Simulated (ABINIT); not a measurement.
Wanted: the native input for an ABINIT 10.8.3 (patched build) run.

- Task: band structure
- Functional: r2SCAN
- Potentials or basis: JTH PAW PBE v2.0
- Cutoff: 653 eV
- k mesh: 8 × 8 × 5
- Occupations: fermi-dirac, width 0.05 eV
- Spin: no spin polarisation
- Fine-grid cutoff: 1251.72 eV

PtS:

```
Pt S
1.0
     3.49446    0.00000    0.00000
     0.00000    3.49446    0.00000
     0.00000    0.00000    6.11629
Pt S
2 2
Cartesian
  0.0000 1.7472 0.0000
  1.7472 0.0000 3.0581
  0.0000 0.0000 1.5291
  0.0000 0.0000 4.5872
```

The cell comes from a database or a generator and needn't be the stable form of this composition.

One way to write it, as run:

run.abi

```
# Datasets: ground state, then fixed potential
ndtset 2

# Pseudopotentials
pp_dirpath "./"
pseudos "Pt.GGA_PBE-JTH.xml, S.GGA_PBE-JTH.xml"

# Structure
acell 3.49446173 3.49446173 6.11629389 Angstrom
rprim
     1.0000000000     0.0000000000     0.0000000000
     0.0000000000     1.0000000000     0.0000000000
     0.0000000000     0.0000000000     1.0000000000
ntypat 2
znucl 78 16
natom 4
typat 1 1 2 2
xcart
     0.0000000000     3.3017878113     0.0000000000
     3.3017878113     0.0000000000     5.7790601749
     0.0000000000     0.0000000000     2.8895300875
     0.0000000000     0.0000000000     8.6685902624

# Plane-wave basis
ecut 24.0
pawecutdg 46.0

# Exchange and correlation
ixc -497498
usekden 1
pawxcdev 0

# Bands and occupations
occopt 3
tsmear 0.05 eV

# SCF cycle
nstep 100

# Output
iomode 3
prtwf 0
prteig 0
prtebands 0
prtden1 1
prtkden1 1
prtvha1 1
prtvclmb1 1
prtpot1 1

# Dataset 1
kptopt1 1
ngkpt1 8 8 5
nshiftk1 1
shiftk1 0.0 0.0 0.0
nband1 20
tolvrs1 1.0e-7

# Dataset 2: bands along G-X-M-G-Z-R-A-Z
iscf2 -2
getden2 1
getkden2 1
nband2 26
nbdbuf2 4
tolwfr2 1.0e-11
kptopt2 -7
ndivsm2 6
prteig2 1
kptbounds2
     0.0000000000     0.0000000000     0.0000000000
     0.0000000000     0.5000000000     0.0000000000
     0.5000000000     0.5000000000     0.0000000000
     0.0000000000     0.0000000000     0.0000000000
     0.0000000000     0.0000000000     0.5000000000
     0.0000000000     0.5000000000     0.5000000000
     0.5000000000     0.5000000000     0.5000000000
     0.0000000000     0.0000000000     0.5000000000
```

Potentials or basis: JTH PAW PBE v2.0.

Launch:

```sh
$ abinit run.abi > log 2>&1
```

It gave:

The pressure is 0.7 GPa and the band gap on the k mesh is 0.64 eV, direct. The band gap along the path is 0.64 eV, direct.

Caveat: the PAW data sets were made with another functional, which shifts forces and pressure a little; spin-orbit coupling is left out, which moves the levels of the heavy elements; the atomic spheres overlap.

Wall time 13 min on 1 thread of Arm Neoverse V2, with other jobs on the host, peak memory 0.26 GiB.
